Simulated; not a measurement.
A calculation with the unnamed code. Plane-wave DFT: natural occupations of the f shells on orthogonalised atomic orbitals at the end of the run, rising, by spin; atoms or cell relaxed as the task says.

```
cell
1.0
     4.7742    2.7564   -5.1852
     0.0000   -5.5128   -5.1852
    -4.7742    2.7564   -5.1852
Gd Ga N
1 17 18
Direct
  0.0558 0.3892 0.0558
  0.0558 0.0558 0.3892
  0.3892 0.3892 0.7225
  0.7225 0.3892 0.3892
  0.3892 0.0558 0.0558
  0.0558 0.7225 0.7225
  0.3892 0.7225 0.3892
  0.7225 0.0558 0.7225
  0.7225 0.7225 0.0558
  0.7781 0.1114 0.1114
  0.7781 0.7781 0.4447
  0.1114 0.1114 0.7781
  0.4447 0.1114 0.4447
  0.1114 0.7781 0.1114
  0.7781 0.4447 0.7781
  0.1114 0.4447 0.4447
  0.4447 0.7781 0.7781
  0.4447 0.4447 0.1114
  0.9303 0.2636 0.9303
  0.9303 0.9303 0.2636
  0.2636 0.2636 0.5969
  0.5969 0.2636 0.2636
  0.2636 0.9303 0.9303
  0.9303 0.5969 0.5969
  0.2636 0.5969 0.2636
  0.5969 0.9303 0.5969
  0.5969 0.5969 0.9303
  0.9858 0.3192 0.3192
  0.9858 0.9858 0.6525
  0.3192 0.3192 0.9858
  0.6525 0.3192 0.6525
  0.3192 0.9858 0.3192
  0.9858 0.6525 0.9858
  0.3192 0.6525 0.6525
  0.6525 0.9858 0.9858
  0.6525 0.6525 0.3192
```

Starting moments (μB): Gd 7; others 0.

cell charge: 0 e
spin: collinear
scf start: atoms
lower state search: off
functional: PBEsol
wave cutoff: 420 eV
k mesh: 2, 2, 2
k shift: 0.5, 0.5, 0.5 mesh steps
gaussian smearing: 0.02 eV
task: relax atoms

Results:

| shell atom | shell element | shell spin | shell occupation 1 (e) | shell occupation 2 (e) | shell occupation 3 (e) | shell occupation 4 (e) | shell occupation 5 (e) | shell occupation 6 (e) | shell occupation 7 (e) |
| --- | --- | --- | --- | --- | --- | --- | --- | --- | --- |
| 1 | Gd | up | 0.99 | 1 | 1 | 1 | 1 | 1 | 1 |
| 1 | Gd | down | 0.02 | 0.02 | 0.02 | 0.02 | 0.02 | 0.02 | 0.04 |

Caveats: Gd without a U keeps its half-filled shell, but its 4f levels lie too near the Fermi level; occupations loosely converged; open f or d shells may hold a state above the lowest; the supercell is small.

Run times: 4 timed runs behind this (inputs of 4 to 36 atoms) took 1.6 to 65 s of wall time each, on 8 threads of Arm Neoverse V2. Of these: PBEsol cell relaxation (4 atoms), 2.7 s; PBEsol single point (36 atoms), 5.1 s; PBEsol relaxation (36 atoms), 65 s. Launch command: `dft run input.yaml --threads 8 --pin off --max-ram 16384MiB --backend cpu --events-out ev --progress --plain --runs-dir out`. The times give a sense of scale, and aren't a controlled comparison. The hosts were shared with other jobs. The program was a development build.
